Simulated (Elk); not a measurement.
Write the native input for Elk 11.2.3 (patched build) that does the following.

```yaml
Task: band structure
Functional: PBEsol
Potentials_or_basis: APW+lo
rgkmax: 8
k_mesh: 9 × 9 × 2
Occupations: fermi-dirac, width 0.05 eV
Spin: no spin polarisation
Band_path: G-M-K-G-A-L-H-A
tasks: "[0, 21]"
Muffin-tin_radii: Se 2.11, Mo 2.29 bohr
gmaxvr: 14
lmaxapw: 10
lmaxo: 10
nrmtscf: 1.5
nempty: 8
epspot: 1e-06
epsengy: 1e-05
maxscl: 120
tforce: yes
```

The system is MoSe2.

```xyz
6
Lattice="3.2880 0.0000 0.0000 -1.6440 2.8475 0.0000 0.0000 0.0000 12.9000" Properties=species:S:1:pos:R:3 pbc="T T T"
Mo    1.6440    0.9492    9.6750
Mo    0.0000    1.8983    3.2250
Se    1.6440    0.9492    4.8375
Se    0.0000    1.8983   11.2875
Se    1.6440    0.9492    1.6125
Se    0.0000    1.8983    8.0625
```

One way to write it, as run:

elk.in

```
tasks
  0
  21

xctype
  22

rgkmax
  8.0

gmaxvr
  14.0

lmaxapw
  10

lmaxo
  10

nrmtscf
  1.5

nempty
  8

epspot
  1e-06

epsengy
  1e-05

maxscl
  120

stype
  3

swidth
  0.001837466

tforce
  .true.

plot1d
  8 80
  0.0 0.0 0.0
  0.5 0.0 0.0
  0.3333333333 0.3333333333 0.0
  0.0 0.0 0.0
  0.0 0.0 0.5
  0.5 0.0 0.5
  0.3333333333 0.3333333333 0.5
  0.0 0.0 0.5

sppath
  './'

avec
  6.21341949777 0.00000000000 0.00000000000
  -3.10670974888 5.38097912936 0.00000000000
  0.00000000000 0.00000000000 24.37746700767

atoms
  2
  'Mo.in'
  2
  0.6666666667 0.3333333333 0.7500000000   0.000 0.000 0.000
  0.3333333333 0.6666666667 0.2500000000   0.000 0.000 0.000
  'Se.in'
  4
  0.6666666667 0.3333333333 0.3750000000   0.000 0.000 0.000
  0.3333333333 0.6666666667 0.8750000000   0.000 0.000 0.000
  0.6666666667 0.3333333333 0.1250000000   0.000 0.000 0.000
  0.3333333333 0.6666666667 0.6250000000   0.000 0.000 0.000

ngridk
  9 9 2
```

Mo.in

```
 'Mo'                                       : spsymb
 'molybdenum'                               : spname
  -42.0000                                  : spzn
   174887.9214                              : spmass
  0.308607E-06    2.2900    48.6428    600    : rminsp, rmt, rmaxsp, nrmt
  15                                        : nstsp
   1   0   1   2.00000  T                   : nsp, lsp, ksp, occsp, spcore
   2   0   1   2.00000  T
   2   1   1   2.00000  T
   2   1   2   4.00000  T
   3   0   1   2.00000  T
   3   1   1   2.00000  T
   3   1   2   4.00000  T
   3   2   2   4.00000  T
   3   2   3   6.00000  T
   4   0   1   2.00000  F
   4   1   1   2.00000  F
   4   1   2   4.00000  F
   4   2   2   3.00000  F
   4   2   3   2.00000  F
   5   0   1   1.00000  F
   1                                        : apword
    0.1500   0  F                           : apwe0, apwdm, apwve
   0                                        : nlx
   6                                        : nlorb
   0   2                                    : lorbl, lorbord
    0.1500   0  F                           : lorbe0, lorbdm, lorbve
    0.1500   1  F
   1   2                                    : lorbl, lorbord
    0.1500   0  F                           : lorbe0, lorbdm, lorbve
    0.1500   1  F
   2   2                                    : lorbl, lorbord
    0.1500   0  F                           : lorbe0, lorbdm, lorbve
    0.1500   1  F
   0   2                                    : lorbl, lorbord
    0.1500   0  F                           : lorbe0, lorbdm, lorbve
   -2.3643   0  T
   1   2                                    : lorbl, lorbord
    0.1500   0  F                           : lorbe0, lorbdm, lorbve
   -1.3863   0  T
   2   2                                    : lorbl, lorbord
    0.1500   0  F                           : lorbe0, lorbdm, lorbve
   -0.1404   0  T
```

Se.in

```
 'Se'                                       : spsymb
 'selenium'                                 : spname
  -34.0000                                  : spzn
   143935.2749                              : spmass
  0.342997E-06    2.1100    37.1314    500    : rminsp, rmt, rmaxsp, nrmt
  12                                        : nstsp
   1   0   1   2.00000  T                   : nsp, lsp, ksp, occsp, spcore
   2   0   1   2.00000  T
   2   1   1   2.00000  T
   2   1   2   4.00000  T
   3   0   1   2.00000  T
   3   1   1   2.00000  T
   3   1   2   4.00000  T
   3   2   2   4.00000  F
   3   2   3   6.00000  F
   4   0   1   2.00000  F
   4   1   1   2.00000  F
   4   1   2   2.00000  F
   1                                        : apword
    0.1500   0  F                           : apwe0, apwdm, apwve
   0                                        : nlx
   5                                        : nlorb
   0   2                                    : lorbl, lorbord
    0.1500   0  F                           : lorbe0, lorbdm, lorbve
    0.1500   1  F
   1   2                                    : lorbl, lorbord
    0.1500   0  F                           : lorbe0, lorbdm, lorbve
    0.1500   1  F
   2   2                                    : lorbl, lorbord
    0.1500   0  F                           : lorbe0, lorbdm, lorbve
    0.1500   1  F
   2   2                                    : lorbl, lorbord
    0.1500   0  F                           : lorbe0, lorbdm, lorbve
   -1.9444   0  T
   0   2                                    : lorbl, lorbord
    0.1500   0  F                           : lorbe0, lorbdm, lorbve
   -0.6402   0  T
```

Potentials or basis: APW+lo.

Launch:

```sh
$ OMP_NUM_THREADS=8 elk
```

It gave:

```yaml
Largest_force: 0.867 eV/Å
Band_gap_on_the_k_mesh: 0.87 eV, indirect (least direct gap 1.38 eV)
Band_gap_along_the_path: 0.81 eV, indirect (least direct gap 1.38 eV)
```

Caveat: the cell's inner coordinates are idealised or old, which leaves forces on the atoms; forces at this basis size can be off by some per cent; some core charge leaks from the spheres.

Run time: 3.2 min on 8 threads of Intel(R) Xeon(R) Processor @ 2.50GHz (Skylake/Cascade Lake), on a shared host, peak memory 0.99 GiB.
